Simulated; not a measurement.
**Where the states of ZnSe lie**

```cif
data_structure
_symmetry_space_group_name_H-M 'P6_3mc'
_symmetry_Int_Tables_number 186
_cell_length_a 3.9800
_cell_length_b 3.9800
_cell_length_c 6.5300
_cell_angle_alpha 90.000
_cell_angle_beta 90.000
_cell_angle_gamma 120.000
_cell_volume 89.58
loop_
_atom_site_label
_atom_site_type_symbol
_atom_site_symmetry_multiplicity
_atom_site_Wyckoff_symbol
_atom_site_fract_x
_atom_site_fract_y
_atom_site_fract_z
_atom_site_occupancy
Zn1 Zn 2 b 0.33333 0.66667 0.00000 1
Se1 Se 2 b 0.33333 0.66667 0.38500 1
```

The runs use the primitive cell with vectors (3.980, 0.000, 0.000), (-1.990, 3.447, 0.000), (0.000, 0.000, 6.530) Å, to which the k mesh refers.

The cell is COD entry 9008879, as deposited and not checked against the literature; nothing was relaxed.

Method: DFT, PBE, all-electron LAPW, scalar-relativistic.

Numerical set-up: a Γ-centred 9×9×5 k mesh, Fermi–Dirac smearing of 0.01 eV, basis error target 1 meV/atom, no spin polarisation.

States per eV and cell, averaged over 0.6 eV, from -7.1 to 5.9 eV, with energies (bin centres) from the valence-band top; empty bins are left out. The partial columns, the largest 3 alone, are projections on Löwdin-orthogonalised atomic shells (those that the program's projection atoms carry: the occupied ones and, for some elements, an empty d or f shell; other empty shells have no column), summed over atoms of an element. Weights on diffuse s and p shells depend on that basis and aren't pure angular character.

```json
{"E (eV)": "-6.9", "total": "1.95", "Zn 3d": "1.74", "Se 4p": "0.18", "Zn 4s": "0.03"}
{"E (eV)": "-6.3", "total": "30.87", "Zn 3d": "29.27", "Se 4p": "1.26", "Zn 4s": "0.22"}
{"E (eV)": "-5.7", "total": "0.51", "Zn 3d": "0.48", "Se 4p": "0.01", "Zn 4s": "0.00"}
{"E (eV)": "-5.1", "total": "1.75", "Zn 3d": "0.19", "Se 4p": "1.00", "Zn 4s": "0.53"}
{"E (eV)": "-4.5", "total": "2.61", "Zn 3d": "0.32", "Se 4p": "1.47", "Zn 4s": "0.66"}
{"E (eV)": "-3.9", "total": "1.19", "Zn 3d": "0.16", "Se 4p": "0.69", "Zn 4s": "0.22"}
{"E (eV)": "-3.3", "total": "1.46", "Zn 3d": "0.11", "Se 4p": "1.15", "Zn 4s": "0.10"}
{"E (eV)": "-2.7", "total": "2.44", "Zn 3d": "0.16", "Se 4p": "2.02", "Zn 4s": "0.11"}
{"E (eV)": "-2.1", "total": "2.96", "Zn 3d": "0.18", "Se 4p": "2.55", "Zn 4s": "0.07"}
{"E (eV)": "-1.5", "total": "4.29", "Zn 3d": "0.25", "Se 4p": "3.78", "Zn 4s": "0.05"}
{"E (eV)": "-0.9", "total": "2.57", "Zn 3d": "0.16", "Se 4p": "2.28", "Zn 4s": "0.01"}
{"E (eV)": "-0.3", "total": "0.74", "Zn 3d": "0.05", "Se 4p": "0.67", "Zn 4s": "0.00"}
{"E (eV)": "2.1", "total": "0.04", "Zn 3d": "0.00", "Se 4p": "0.01", "Zn 4s": "0.02"}
{"E (eV)": "2.7", "total": "0.35", "Zn 3d": "0.00", "Se 4p": "0.07", "Zn 4s": "0.17"}
{"E (eV)": "3.3", "total": "2.48", "Zn 3d": "0.01", "Se 4p": "0.50", "Zn 4s": "0.96"}
{"E (eV)": "3.9", "total": "2.88", "Zn 3d": "0.01", "Se 4p": "0.63", "Zn 4s": "1.05"}
{"E (eV)": "4.5", "total": "0.93", "Zn 3d": "0.00", "Se 4p": "0.17", "Zn 4s": "0.24"}
{"E (eV)": "5.1", "total": "3.18", "Zn 3d": "0.01", "Se 4p": "0.36", "Zn 4s": "0.40"}
{"E (eV)": "5.7", "total": "2.80", "Zn 3d": "0.01", "Se 4p": "0.24", "Zn 4s": "0.30"}
```

Problem. Which of the resolved shells contributes most in the top eV of the valence band?

Solution. Se 4p, with 89 % of all states there; Zn 3d follows with 7 %.

Problem. Where is the centre of the filled Zn 3d states between -13 eV and the top of the filled states?

Solution. -6.23 eV from the valence-band top.

Timing: the run behind this (4 atoms in its input) needed 63 s of wall time on one thread (processor not recorded). The program was a development build.
